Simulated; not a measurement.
WO3: equation of state with LDA

WO3:

```
W O
1.0
     3.80620    0.00000    0.00000
     0.00000    3.80620    0.00000
     0.00000    0.00000    3.80620
W O
1 3
Direct
  0.00000 0.00000 0.00000
  0.50000 0.00000 0.00000
  0.00000 0.50000 0.00000
  0.00000 0.00000 0.50000
```

The cell comes from a database or a generator and needn't be the stable form of this composition.

```json
{
 "Program": "unnamed code",
 "Task": "equation of state",
 "Functional": "LDA",
 "Potentials or basis": "built-in PAW",
 "Cutoff": "420 eV",
 "Density cutoff": "1680 eV",
 "k mesh": "7 × 7 × 7",
 "Occupations": "fermi-dirac, width 0.05 eV",
 "Spin": "no spin polarisation"
}
```

| Quantity | Value |
| --- | --- |
| Equilibrium volume | 13.46 Å³/atom |
| Bulk modulus | 259 GPa |
| Pressure derivative of the bulk modulus | 4.4 (rough: it moves with the points fitted) |

Energy against volume, from the lowest point:
```csv
volume (Å³/atom),energy (meV/atom)
12.958,16.20
13.234,3.20
13.510,0.00
13.785,5.92
14.061,19.94
14.337,41.10
14.612,68.69
```

All runs of the series together: 25 s on 2 threads of Intel(R) Xeon(R) Processor @ 2.50GHz (Skylake/Cascade Lake), on a shared host.

The run has no spin-orbit coupling, so splittings on W are missing.
